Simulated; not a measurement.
A run on ZrO2 (started from an entry of an open crystallographic database) left the output below. The cell was relaxed beforehand with r2SCAN.

The cell given to it:
```xyz
3
Lattice="0.0000 2.5447 2.5447 2.5447 0.0000 2.5447 2.5447 2.5447 0.0000" Properties=species:S:1:pos:R:3 pbc="T T T"
Zr    0.0000    0.0000    0.0000
O     1.2724    1.2724    1.2724
O     3.8171    3.8171    3.8171
```

The output, standing remarks left out:
```
Functional definition: PBE
Crystal: 3 atoms, lattice volume = 32.957 Å³
Basis set: ecut = 420 eV, 645 PW (Γ)
Bands: 16, of which v1, the nominal top of the filled ones, is band 12 counted from 1 (11 counted from 0)
Symmetry: 48 space group operations
Space group: Fm-3m (ITA 225)
k-points: 16 of 216
Free energy (F): -5323.814322 eV
Fermi energy:    12.157839 eV
--- Per-component energies (eV) ---
  E_band       = -60.699152
  E_kinetic    = 688.021335
  E_local      = -1139.759715
  E_nonlocal   = 171.155370
  E_hartree    = 376.461302
  E_xc         = -312.138564
  E_vxc        = -383.083392
  E_paw        = -3268.853339
  E_vpaw       = -149.959874
  E_ewald      = -1838.705736
--- Band table (eV; the first three rows and the last of 16) ---
  k-point 0: bands = […, 6.9250, 6.9250, 6.9250, 11.6249, 11.6249, 11.6249, 15.5187, 15.5187, 18.7411, 21.5255]
  k-point 1: bands = […, 7.1830, 7.1830, 7.6362, 11.0248, 11.1807, 11.1807, 15.9612, 15.9612, 19.3450, 20.8695]
  k-point 2: bands = […, 7.7027, 7.7027, 9.0024, 10.0868, 10.6352, 10.6352, 16.2795, 16.2795, 18.4700, 20.6924]
  k-point 15: bands = […, 6.8182, 8.1775, 9.3851, 10.2004, 10.7432, 12.0098, 16.3808, 16.8476, 18.1796, 18.8383]
--- G₀W₀: contour deformation, 6 samples at zero and on the imaginary axis and 2 off it, 216 q-points, 53 empty bands' worth ---
    ik  band        ε_KS         Σx   Σc(E_QP)       V_xc       Z   E_QP_lin       E_QP  E_QP is
     0    11     11.6249   -26.1004     4.8327   -21.0435  0.7627    11.4001    11.4007  root
     0    12     11.6249   -26.1004     4.8327   -21.0435  0.7627    11.4001    11.4007  root
     0    13     15.5187   -10.4398    -5.2893   -16.8849  0.8025    16.6898    16.6744  root
     0    14     15.5187   -10.4398    -5.2893   -16.8849  0.8025    16.6898    16.6744  root
     1    11     11.1807   -25.2150     4.6206   -20.3247  0.7624    10.9101    10.9110  root
     1    12     11.1807   -25.2150     4.6206   -20.3247  0.7624    10.9101    10.9110  root
     1    13     15.9612   -11.4646    -5.1259   -17.8007  0.7944    17.1893    17.1714  root
     1    14     15.9612   -11.4646    -5.1259   -17.8007  0.7944    17.1893    17.1714  root
     2    11     10.6352   -25.2158     4.7844   -20.0945  0.7573    10.2967    10.2983  root
     2    12     10.6352   -25.2158     4.7844   -20.0945  0.7573    10.2967    10.2983  root
     2    13     16.2795   -11.5502    -5.2836   -18.0892  0.7906    17.5555    17.5349  root
     2    14     16.2795   -11.5502    -5.2836   -18.0892  0.7906    17.5555    17.5349  root
     3    11     10.5171   -25.8976     5.0630   -20.4772  0.7535    10.1579    10.1598  root
     3    12     10.5171   -25.8976     5.0630   -20.4772  0.7535    10.1579    10.1598  root
     3    13     16.1554   -10.9034    -5.4633   -17.6125  0.7948    17.4214    17.4012  root
     3    14     16.1554   -10.9034    -5.4633   -17.6125  0.7948    17.4214    17.4012  root
     4    11     11.6641   -26.3289     4.8598   -21.2631  0.7624    11.4577    11.4582  root
     4    12     11.6641   -26.3289     4.8598   -21.2631  0.7624    11.4577    11.4582  root
     4    13     15.8147   -10.4749    -5.4562   -17.1230  0.7984    17.0242    17.0066  root
     4    14     16.1764   -11.8726    -5.0475   -18.1454  0.7911    17.4205    17.4016  root
     6    11     10.5518   -25.8080     5.0003   -20.4758  0.7540    10.2184    10.2200  root
     6    12     10.8865   -25.8297     4.8803   -20.6657  0.7573    10.6016    10.6027  root
     6    13     16.3055   -11.6299    -5.0733   -17.9252  0.7920    17.5462    17.5274  root
     6    14     16.3678   -10.9586    -5.5794   -17.8028  0.7909    17.6544    17.6325  root
     7    11     10.0552   -25.2284     4.9935   -19.8429  0.7506     9.6607     9.6632  root
     7    12     11.3475   -26.2951     4.8870   -21.1818  0.7601    11.1205    11.1211  root
     7    13     16.0242   -10.8890    -5.2417   -17.3285  0.7982    17.2395    17.2221  root
     7    14     16.6763   -11.9561    -5.3358   -18.5841  0.7836    17.9924    17.9684  root
     8    11     10.2426   -24.1979     4.5642   -19.2586  0.7569     9.8654     9.8675  root
     8    12     11.6919   -26.4759     4.8704   -21.4126  0.7623    11.4986    11.4991  root
     8    13     15.9822   -10.9052    -5.3474   -17.4643  0.7959    17.2123    17.1939  root
     8    14     16.5515   -12.4253    -5.0752   -18.7815  0.7840    17.8548    17.8325  root
     9    11     11.3177   -26.2026     4.8507   -21.1389  0.7600    11.1041    11.1046  root
     9    12     11.3177   -26.2026     4.8507   -21.1389  0.7600    11.1041    11.1046  root
     9    13     16.2484   -11.7231    -4.8999   -17.8033  0.7917    17.4457    17.4287  root
     9    14     16.4943   -10.6480    -5.8469   -17.7669  0.7873    17.7900    17.7662  root
  […]
```

The points are ik 0 = (0, 0, 0) (Γ), ik 1 = (0, 0, 1/6), ik 2 = (0, 0, 1/3), ik 3 = (0, 0, -1/2), ik 4 = (0, 1/6, 1/6), ik 6 = (0, 1/6, -1/2), ik 7 = (0, 1/6, -1/3), ik 8 = (0, 1/6, -1/6), ik 9 = (0, 1/3, 1/3), ik 10 = (0, 1/3, -1/2), ik 11 = (0, 1/3, -1/3), ik 12 = (0, -1/2, -1/2); band 12 is the last filled one.

Question: Reconstruct the input.

Answer:
```yaml
crystal:
  # lattice and atoms as above
kpoints:
  mp_grid: { grid: [6, 6, 6] }
hamiltonian:
  xc: pbe
scf:
  occupations: { method: fixed }
gw:
  n_empty_bands: 53
  ecut_chi: 80
  qp_bands: [v2, c2]
  qp_kpoints: band_edges
  screening: { model: contour_deformation }
```
The quasiparticle table needs the gw block. This is the file that was run; thresholds and some counts can't be read off the log exactly.

Command: `dft run input.yaml --threads 2 --pin off --max-ram 3686MiB --backend cpu --events-out ev --progress --plain --runs-dir out`. Wall time 14 s on 2 threads of Arm Neoverse V2, with other jobs on the host; peak host memory 0.3 GiB.

Calculated for a static, non-magnetic cell.
